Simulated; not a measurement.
The calculation used DFT PBE, scalar-relativistic, plane waves, PAW. Settings: cutoff 420 eV, Γ-centred meshes spaced at most about 0.3 Å⁻¹, and about 0.25 Å⁻¹ or finer for metals (2π included), Gaussian smearing. Collinear spin in cells that started with moments and kept them past the coarse steps, no spin elsewhere.

All energies are static (0 K, no zero-point motion).

Two forms of FeSi were relaxed alike.

A. (no spin)

```yaml
crystal:
  lattice:
    - [0.00000, 2.32711, 2.32711]
    - [2.32711, 0.00000, 2.32711]
    - [2.32711, 2.32711, 0.00000]
  atoms:
    - { symbol: Fe, position: [0.50000, 0.50000, 0.50000] }
    - { symbol: Si, position: [0.00000, 0.00000, 0.00000] }
```

B. (site moments Fe 1.9 (×2) μB)

```yaml
crystal:
  lattice:
    - [0.00000, 2.86768, 2.86768]
    - [2.86768, 0.00000, 2.86768]
    - [2.86768, 2.86768, 0.00000]
  atoms:
    - { symbol: Fe, position: [0.75000, 0.75000, 0.75000] }
    - { symbol: Fe, position: [0.50000, 0.50000, 0.50000] }
    - { symbol: Si, position: [0.25000, 0.25000, 0.25000] }
    - { symbol: Si, position: [0.00000, 0.00000, 0.00000] }
```

Question: Which is lower in energy, and by how much?

Answer: B is lower, by 221 meV/atom. A has the rock salt type, space group Fm-3m (No. 225), 12.6 Å³/atom and no gap on its mesh; B has the NaTl (B32) type, space group Fd-3m (No. 227), 11.8 Å³/atom and no gap. Counting Si atoms around Fe (those within 1.25 times the shortest such distance or 1.15 times the sum of covalent radii, 1.27 where that leaves under three; a plus sign parts nearer from farther groups), A has Fe 6 and B has Fe 4+6. B holds Si–Si bonds in all directions (shortest 2.48 Å); in A the shortest Si–Si distance is 3.29 Å. Their magnetic states differ too, which can make part of the margin. The denser one is the lower, and pressure would at first widen the difference. Even the lower one lies +0.06 eV/atom against the reference forms of the elements (uncorrected), so neither is stable at this level. Both come from invented guesses. A third cell relaxed alike, in P2_13 (a cell as deposited in COD), lies 0.57 eV/atom below the lower of the two.

Another magnetic order may lie lower. Trial moments died out on the coarse mesh in Fm-3m; another magnetic start might hold. Cells relaxed within their symmetry can be saddle points.

The NaTl-type form wins by 221 meV/atom, probably because its body-centred-like packing adds metal–metal contacts to the Fe–Si bonding. Its iron sublattice is a diamond net equivalent to silicon's, so Fe–Fe contacts are as short as the Si–Si ones and allow direct d–d overlap, which rock salt largely lacks. A Zintl reading would be misleading: iron and silicon have similar electronegativities, so little charge transfer is expected, and at 2.48 Å the Si–Si links are stretched beyond a normal single bond.

The more telling result is the P2₁3 cell, 0.57 eV/atom lower still, in line with the known cubic ground state of FeSi. That structure can be derived from rock salt by shifting both sublattices along body diagonals, which gives iron a seventh silicon neighbour and strengthens Fe d–Si p hybridisation. The poor energy of form A thus probably reflects its ideal atomic positions more than its parent arrangement, and the preference for B says little about which structural family suits FeSi.

Wall-clock times, where recorded: PBE single point (2 atoms), 1.9 s; PBE cell relaxation (3 runs, 2 to 8 atoms), 25 s to 1.9 min each. They ran on one thread of Arm Neoverse V1. Launch command: `dft run input.yaml --threads 1 --pin off --max-ram 2560MiB --backend cpu --events-out ev --progress --plain --runs-dir out`. This isn't a like-for-like benchmark. The hosts were shared, and the program was a development build.
